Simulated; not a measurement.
## Rh3Pb2S2 under strains and displacements

All numbers below come from DFT PBE, scalar-relativistic, plane waves, PAW.

Settings: cutoff 420 eV, Γ-centred mesh 9×9×9 on the computed 7-atom cell, Gaussian smearing of 0.10 eV; no spin polarisation.

Reference cell:

```yaml
crystal:
  lattice:
    - [2.88070, 1.66318, 4.64736]
    - [-2.88070, 1.66318, 4.64736]
    - [0.00000, -3.32635, 4.64736]
  atoms:
    - { symbol: Rh, position: [0.50000, 0.00000, 0.00000] }
    - { symbol: Rh, position: [0.00000, 0.00000, 0.50000] }
    - { symbol: Rh, position: [0.00000, 0.50000, 0.00000] }
    - { symbol: Pb, position: [0.50000, 0.50000, 0.50000] }
    - { symbol: Pb, position: [0.00000, 0.00000, 0.00000] }
    - { symbol: S, position: [0.71770, 0.71770, 0.71770] }
    - { symbol: S, position: [0.28230, 0.28230, 0.28230] }
```

Each variant moves atoms of this cell by the vectors given, if any (Å), and then applies a symmetric strain (tensor components, Cartesian axes). The reference cell isn't relaxed at this level. Energies are per atom at zero smearing, counted from the lowest variant. Pressure is positive in compression.

1. strain (xx yy zz yz xz xy, %) 2.38 2.38 -0.62 0.00 0.00 0.00; moves: S6 (0.000, 0.000, 0.187); S7 (0.000, 0.000, -0.187)
2. strain (xx yy zz yz xz xy, %) 0.94 0.94 3.94 0.00 0.00 0.00; moves: Rh1 (-0.008, 0.013, 0.000); Rh2 (0.015, 0.000, 0.000); Rh3 (-0.008, -0.013, 0.000); S6 (0.000, 0.000, 0.111); S7 (0.000, 0.000, -0.111)
3. strain (xx yy zz yz xz xy, %) 3.85 3.85 6.85 0.00 0.00 0.00; moves: Rh1 (0.034, -0.058, 0.000); Rh2 (-0.067, 0.000, 0.000); Rh3 (0.034, 0.058, 0.000); S6 (0.000, 0.000, 0.460); S7 (0.000, 0.000, -0.460)
4. strain (xx yy zz yz xz xy, %) 0.61 0.61 6.61 0.00 0.00 0.00; moves: S6 (0.000, 0.000, -0.468); S7 (0.000, 0.000, 0.468)
5. strain (xx yy zz yz xz xy, %) -1.97 -1.97 4.03 0.00 0.00 0.00; moves: S6 (0.000, 0.000, -0.281); S7 (0.000, 0.000, 0.281)
6. strain (xx yy zz yz xz xy, %) 1.89 1.89 10.89 0.00 0.00 0.00; moves: S6 (0.000, 0.000, -0.056); S7 (0.000, 0.000, 0.056)
7. strain (xx yy zz yz xz xy, %) -1.96 -1.96 4.04 0.00 0.00 0.00; moves: S6 (0.000, 0.000, -0.468); S7 (0.000, 0.000, 0.468)
8. strain (xx yy zz yz xz xy, %) -3.68 -3.68 -0.68 0.00 0.00 0.00; moves: S6 (0.000, 0.000, -0.468); S7 (0.000, 0.000, 0.468)

Question: Order the variants by energy, lowest first.

Answer: 2 (0.0 meV/atom), 1 (63.8 meV/atom), 6 (132.3 meV/atom), 5 (176.3 meV/atom), 3 (320.5 meV/atom), 8 (404.1 meV/atom), 7 (405.3 meV/atom), 4 (464.1 meV/atom).

Question: Order them by pressure, highest first.

Answer: 3 (9.45 GPa), 8 (6.94 GPa), 1 (5.49 GPa), 2 (0.10 GPa), 7 (-3.00 GPa), 5 (-3.10 GPa), 4 (-9.12 GPa), 6 (-10.86 GPa).

Spin–orbit coupling is left out, which can shift energies with elements as heavy as these. Spin polarisation was left out, and a magnetic state may lie lower.

Timing: 8 timed runs behind this (PBE single point; inputs of 7 atoms) needed 16 to 47 s of wall time each (median 19 s), on one thread (processor not recorded). The program was a development build.
